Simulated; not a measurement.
## Bands of Nb3Si

```yaml
crystal:
  lattice:
    - [4.08387, 0.00000, 0.00000]
    - [0.00000, 4.08387, 0.00000]
    - [0.00000, 0.00000, 4.08387]
  atoms:
    - { symbol: Nb, position: [0.00000, 0.50000, 0.50000] }
    - { symbol: Nb, position: [0.50000, 0.50000, 0.00000] }
    - { symbol: Nb, position: [0.50000, 0.00000, 0.50000] }
    - { symbol: Si, position: [0.00000, 0.00000, 0.00000] }
```

Atom numbers follow the list: Nb1, Nb2, Nb3, Si4.

Structure from Materials Project entry mp-1004 (possibly hypothetical), not relaxed further.

Spin polarisation is left out, and whether a magnetic state lies lower isn't shown here.

All numbers below come from DFT, PBEsol, all-electron LAPW, scalar-relativistic.

Numerical set-up: a Γ-centred 8×8×8 k mesh, Fermi–Dirac smearing of 0.03 eV, basis error target 1 meV/atom, no spin polarisation.

Points in fractions of the reciprocal vectors of this cell: Γ (0, 0, 0), X (0, 0.5, 0), M (0.5, 0.5, 0), R (0.5, 0.5, 0.5). The path joins them by straight lines in the order Γ–X–M–Γ–R–X–R–M; legs that retrace an earlier one aren't tabulated. Energies are in eV from the Fermi level.

Problem. List the levels at M between -8 and 4.5 eV.

Solution. -7.50, -4.12 (×2), -3.52, -1.35 (×3), -1.09, 0.12 (×2), 1.04, 1.42 (×2), 1.49, 1.91, 2.76, 2.96.

Problem. List the levels at R between -8 and 4.5 eV.

Solution. -3.19 (×3), -1.92 (×3), -0.06 (×3), 1.35 (×3), 2.07, 2.42 (×2), 3.40.

Problem. List the levels at X between -8 and 4.5 eV.

Solution. -8.00, -5.42, -3.14, -2.86 (×2), -2.07, -1.22, 0.06 (×2), 0.17, 0.32, 1.35, 1.74 (×2), 2.28, 3.46, 4.13.

Problem. What is the band gap?

Solution. none: with an odd electron count and no spin polarisation the bands can't all be full, a metal in this set-up (spin order or a larger cell could open a gap).

The run behind this (4 atoms in its input) needed 73 s of wall time on one thread (processor not recorded). The program was a development build.
